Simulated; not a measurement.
Calculated field gradients at the nuclei for Sr2ScSbO6

The cell is a Materials Project structure (computed, not necessarily an observed phase).

```
CELL_PARAMETERS angstrom
5.77199 0.00000 0.00000
0.00000 5.75153 0.00000
-5.76196 0.00000 8.12850
ATOMIC_POSITIONS crystal
Sr 0.75375 0.48936 0.25104
Sr 0.75375 0.01064 0.75104
Sr 0.24625 0.51064 0.74896
Sr 0.24625 0.98936 0.24896
Sc 0.50000 0.50000 0.50000
Sc 0.50000 0.00000 0.00000
Sb 0.00000 0.00000 0.50000
Sb 0.00000 0.50000 0.00000
O 0.23199 0.22724 0.47157
O 0.23199 0.27276 0.97157
O 0.76801 0.77276 0.52843
O 0.76801 0.72724 0.02843
O 0.80063 0.23738 0.02671
O 0.80063 0.26262 0.52672
O 0.19937 0.76262 0.97328
O 0.19937 0.73738 0.47329
O 0.70310 0.00502 0.25610
O 0.70310 0.49498 0.75610
O 0.29690 0.99498 0.74390
O 0.29690 0.50502 0.24390
```

Sites (sets of like atoms) are named by element and the number of their first atom in this list.

Method: Kohn–Sham DFT, r2SCAN, plane waves and PAW, scalar-relativistic, 500 eV cutoff, Γ-centred 5×4×3 k-points, Fermi–Dirac smearing 0.02 eV.

C_Q = eQV_zz/h, which is 24.18 MHz for Q = 1 b and V_zz = 10²¹ V/m²; η = (V_xx − V_yy)/V_zz.

Sr-87: I = 9/2, Q = 305.0 mb; ⁴⁵Sc: I = 7/2, Q = -220.0 mb; Sb-121: I = 5/2, Q = -543.0 mb; ¹⁷O: I = 5/2, Q = -25.58 mb. Quadrupole moments are those of Pyykkö's year-2017 table.

Question: Which values are expected at the nuclei?

Answer: 

```json
{"site": "Sr", "atoms (order as listed)": "1, 2, 3, 4", "first shell": "12 O at 2.60–3.18 Å", "V_zz (10²¹ V/m²)": "-3.17", "η": "0.35", "C_Q (MHz)": "-23.4"}
{"site": "Sc", "atoms (order as listed)": "5, 6", "first shell": "6 O at 2.10 Å", "V_zz (10²¹ V/m²)": "0.27", "η": "0.97", "C_Q (MHz)": "-1.43"}
{"site": "Sb", "atoms (order as listed)": "7, 8", "first shell": "6 O at 2.01 Å", "V_zz (10²¹ V/m²)": "0.47", "η": "0.75", "C_Q (MHz)": "-6.14"}
{"site": "O9", "atoms (order as listed)": "9, 10, 11, 12", "first shell": "1 Sb at 2.01 Å, 1 Sc at 2.10 Å, angle 165°; also 4 Sr at 2.65–3.17 Å", "V_zz (10²¹ V/m²)": "7.66", "η": "0.08", "C_Q (MHz)": "-4.74"}
{"site": "O13", "atoms (order as listed)": "13, 14, 15, 16", "first shell": "1 Sb at 2.01 Å, 1 Sc at 2.10 Å, angle 165°; also 4 Sr at 2.64–3.18 Å", "V_zz (10²¹ V/m²)": "7.60", "η": "0.08", "C_Q (MHz)": "-4.70"}
{"site": "O17", "atoms (order as listed)": "17, 18, 19, 20", "first shell": "1 Sb at 2.01 Å, 1 Sc at 2.10 Å, angle 163°; also 4 Sr at 2.60–3.18 Å", "V_zz (10²¹ V/m²)": "7.72", "η": "0.11", "C_Q (MHz)": "-4.78"}
```

At O9, O13 and O17 V_zz points along the line of its two bonds (within 9°) in each case.

At this cell the r2SCAN pressure is -5 GPa, so with r2SCAN the cell would shrink if it were relaxed. The entry's cell may itself be off. The largest force is 0.3 eV/Å, so the atoms aren't at the calculated equilibrium and relaxing them would move these values. Without spin–orbit coupling (the program notes it for Sb and Sr) the gradients can shift by some per cent, and by up to a factor of two, as the program warns. With these PAW files V_zz is typically within 2 to 3 % of all-electron values, but misses above 10 % occur on Sb. Where η is near 1 the sign of V_zz means little.

The run behind this (20 atoms in its input) took 2.1 min on one thread of Intel Xeon Platinum 8488C (Sapphire Rapids). The command was `dft run input.yaml --threads 1 --pin off --max-ram 2560MiB --backend cpu --events-out ev --progress --plain --runs-dir out`. The host was shared, and the program was a development build.
